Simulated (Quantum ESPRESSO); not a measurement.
**SiC (Moissanite 3C): band structure with SCAN**

**Experimental background.**

From “Insight into the structural, elastic and electronic properties of a new orthorhombic 6O-SiC polytype”, 2020, pmc:7200658, for a bulk crystal of SiC: band gap 2.4 eV (indirect).

Crystal: SiC (Moissanite 3C).

```
Si C
1.0
     0.00000    2.17900    2.17900
     2.17900    0.00000    2.17900
     2.17900    2.17900    0.00000
Si C
1 1
Direct
  0.00000 0.00000 0.00000
  0.75000 0.75000 0.75000
```

| Item | Value |
| --- | --- |
| Program | Quantum ESPRESSO 7.5 |
| Task | band structure |
| Functional | SCAN |
| Potentials or basis | SG15 PBE 1.2 |
| Cutoff | 1197 eV |
| Density cutoff | 4789 eV |
| k mesh | 8 × 8 × 8 |
| Occupations | fermi-dirac, width 0.05 eV |
| Spin | no spin polarisation |
| Symmetry | off |
| Mixing beta | 0.5 |
| Most SCF iterations | 120 |
| SCF threshold | 1e-08 Ry |

* Pressure: 1.2 GPa
* Band gap on the k mesh: 1.69 eV, indirect (least direct gap 5.04 eV)
* Band gap along the path: 1.69 eV, indirect (least direct gap 5.04 eV)

Levels at the corners of the path, in eV from the valence-band top:
| point | band 1 | band 2 | band 3 | band 4 | band 5 | band 6 | band 7 | band 8 | band 9 |
| --- | --- | --- | --- | --- | --- | --- | --- | --- | --- |
| Γ | -16.32 | 0.00 | 0.00 | 0.00 | 6.59 | 7.81 | 7.81 | 7.81 | 15.36 |
| X | -11.23 | -8.16 | -3.35 | -3.35 | 1.69 | 4.75 | 15.09 | 15.09 | 15.90 |
| W | -11.02 | -7.38 | -5.17 | -4.82 | 5.74 | 10.07 | 10.13 | 10.45 | 15.30 |
| K | -11.25 | -7.63 | -5.73 | -2.73 | 3.51 | 8.37 | 12.70 | 13.35 | 13.95 |
| Γ | -16.32 | 0.00 | 0.00 | 0.00 | 6.59 | 7.81 | 7.81 | 7.81 | 15.36 |
| L | -12.71 | -8.88 | -1.12 | -1.12 | 5.81 | 7.76 | 7.76 | 10.93 | 17.29 |
| U | -11.25 | -7.63 | -5.73 | -2.73 | 3.51 | 8.37 | 12.70 | 13.35 | 13.95 |
| W | -11.02 | -7.38 | -5.17 | -4.82 | 5.74 | 10.07 | 10.13 | 10.45 | 15.30 |
| L | -12.71 | -8.88 | -1.12 | -1.12 | 5.81 | 7.76 | 7.76 | 10.93 | 17.29 |
| K | -11.25 | -7.63 | -5.73 | -2.73 | 3.51 | 8.37 | 12.70 | 13.35 | 13.95 |
| U | -11.25 | -7.63 | -5.73 | -2.73 | 3.51 | 8.37 | 12.70 | 13.35 | 13.95 |
| X | -11.23 | -8.16 | -3.35 | -3.35 | 1.69 | 4.75 | 15.09 | 15.09 | 15.90 |

It took 2.7 min on 2 MPI ranks on Arm Neoverse V1, on a shared host, peak memory 0.2 GiB a rank.

Measured gap of SiC: 2.4 eV (indirect; quoted in “Insight into the structural, elastic and electronic properties of a new orthorhombic 6O-SiC polytype”, 2020, pmc:7200658). This calculation gives 1.69 eV (-0.71 eV). The value is that of SCAN, without temperature or zero-point motion.

Caveat: the potentials were made for another functional, which shifts forces and pressure.
